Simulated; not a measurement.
**LiNbO₃ — electric field gradients**

The cell is a structure deposited in the COD, ions relaxed with PBE at fixed cell.

Space group R-3:H (No. 148); a = 5.2120, c = 14.3560 Å, γ = 120.00°.

```csv
site,Wyckoff,site symmetry,x,y,z
Li,6c,3.,0.0000,0.0000,0.6435
Nb,6c,3.,0.0000,0.0000,0.8560
O,18f,1,0.3615,0.9841,0.4223
```

One atom of each set is listed; the run and its k-mesh use a cell of 10 atoms with edges of 5.65, 5.65, 5.65 Å.

All values are calculated (DFT, PBE, plane waves and PAW, scalar-relativistic, 420 eV cutoff, Γ-centred 7×7×7 k-points, Fermi–Dirac smearing 0.02 eV), not measured.

Conventions: |V_zz| ≥ |V_yy| ≥ |V_xx|, η = (V_xx − V_yy)/V_zz, C_Q = eQV_zz/h. ν_Q = 3|C_Q|/[2I(2I − 1)].

⁷Li: I = 3/2, Q = -40.10 mb; 93Nb: I = 9/2, Q = -320.0 mb; 17O: I = 5/2, Q = -25.58 mb. Nuclear quadrupole moments: year-2017 set (Pyykkö).

**Question.** What field gradients does the calculation give at each kind of site?

**Answer.** 

| site | atoms | first shell | C_Q (MHz) | η | ν_Q (MHz) |
| --- | --- | --- | --- | --- | --- |
| Li | 2 | 6 O at 2.15–2.26 Å | -0.041 | 0.00 | 0.020 |
| Nb | 2 | 6 O at 1.89–2.14 Å | -58.4 | 0.00 | 2.43 |
| O | 6 | 2 Nb at 1.89–2.14 Å, 2 Li at 2.15–2.26 Å | -1.17 | 0.74 | 0.175 |

An axis of threefold or higher order runs through Li and Nb, so V_zz lies along it and η is zero.

Without spin–orbit coupling (the program notes it for Nb) the gradients can shift by some per cent, and by up to a factor of two, as the program warns.

The run behind this (10 atoms in its input) took 17 s on 4 threads of Intel Xeon Platinum 8488C (Sapphire Rapids), with a peak memory of 0.64 GiB. Launch command: `dft run input.yaml --threads 4 --pin off --max-ram 8192MiB --backend cpu --events-out ev --progress --plain --runs-dir out`. The host was shared with other jobs. The program was a development build.
